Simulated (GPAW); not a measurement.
Wanted: an ASE script for a GPAW 26.7.0 run.

* Task: relaxation of cell and atoms
* Functional: PBEsol
* Dispersion: D3(BJ)
* Potentials or basis: PAW data sets generated in the run's folder for this functional
* Cutoff: 600 eV
* Basis: pw
* k mesh: 6 × 6 × 3
* Occupations: fermi-dirac, width 0.05 eV
* Spin: no spin polarisation
* Maxiter: 150
* Optimizer: FIRE
* Fmax: 0.05 eV/Å
* Max steps: 60

GaP:

```
Ga P
1.0
     3.84172    0.00000    0.00000
    -1.92086    3.32703    0.00000
     0.00000    0.00000    6.33293
Ga P
2 2
Direct
  0.33333 0.66667 0.00005
  0.66667 0.33333 0.50005
  0.33333 0.66667 0.37395
  0.66667 0.33333 0.87395
```

Measurements of this composition are mostly on another form, of space group No. 216.

One way to write it, as run:

run.py

```python
from ase.calculators.mixing import SumCalculator
from ase.filters import FrechetCellFilter
from ase.io import write
from ase.optimize import FIRE
from ase.spacegroup import crystal
from dftd3.ase import DFTD3
from gpaw import GPAW, PW, setup_paths

setup_paths.insert(0, '.')

# Ga 2b
# P 2b
atoms = crystal(['Ga', 'P'],
                basis=[[0.3333333333, 0.6666666667, 0.00005449],
                       [0.3333333333, 0.6666666667, 0.37394551]],
                spacegroup=186, setting=1,  # P6_3mc
                cellpar=[3.84171888, 3.84171888, 6.33293273, 90.0, 90.0, 120.0],
                primitive_cell=True)

calc = GPAW(mode=PW(600),
            xc='PBEsol',
            kpts={'size': (6, 6, 3), 'gamma': True},
            occupations={'name': 'fermi-dirac', 'width': 0.05},
            nbands=18,
            convergence={'density': 1e-05, 'energy': 1e-05},
            maxiter=150,
            txt='gpaw.txt')
atoms.calc = SumCalculator([calc, DFTD3(method='pbesol', damping='d3bj')])
opt = FIRE(FrechetCellFilter(atoms), trajectory='relax.traj', logfile='-')
done = opt.run(fmax=0.05, steps=60)
calc.write('gs.gpw')
write('result.traj', atoms)
print('Converged:', done)
print('Cell:', atoms.cell.cellpar().round(4))
print('Volume:', round(atoms.get_volume(), 4))
print(atoms.get_scaled_positions().round(5))
```

Potentials or basis: PAW data sets generated in the run's folder for this functional, pw.

Run with:

```sh
$ gpaw-setup -f PBEsol Ga P
$ OMP_NUM_THREADS=1 python run.py
```

It gave:

| Quantity | Value |
| --- | --- |
| Relaxed volume | 20.16 Å³/atom |
| Relaxed cell | a = 3.837 Å, b = 3.837 Å, c = 6.324 Å, α = 90.00°, β = 90.00°, γ = 120.00° |
| Space group after relaxing (to 0.05 Å) | P6_3mc (No. 186) |
| Energy gained by relaxing | 0.2 meV/atom |
| Ionic steps | 4 |
| Pressure after relaxing | -0.4 GPa |
| Band gap on the k mesh | 1.33 eV, direct |
| Dispersion energy per atom | -0.282 eV |

Caveat: the data sets keep Ga 3d, Li 1s and Be 1s frozen, and some such compounds lay over 1.5 % in volume off other programs; the real-space grid changes only in steps as the cell moves; an odd mesh through Γ misses points on the zone boundary, where band edges often lie.

It took 38 s on 1 thread of Arm Neoverse V2 (shared host), peak memory 0.22 GiB.
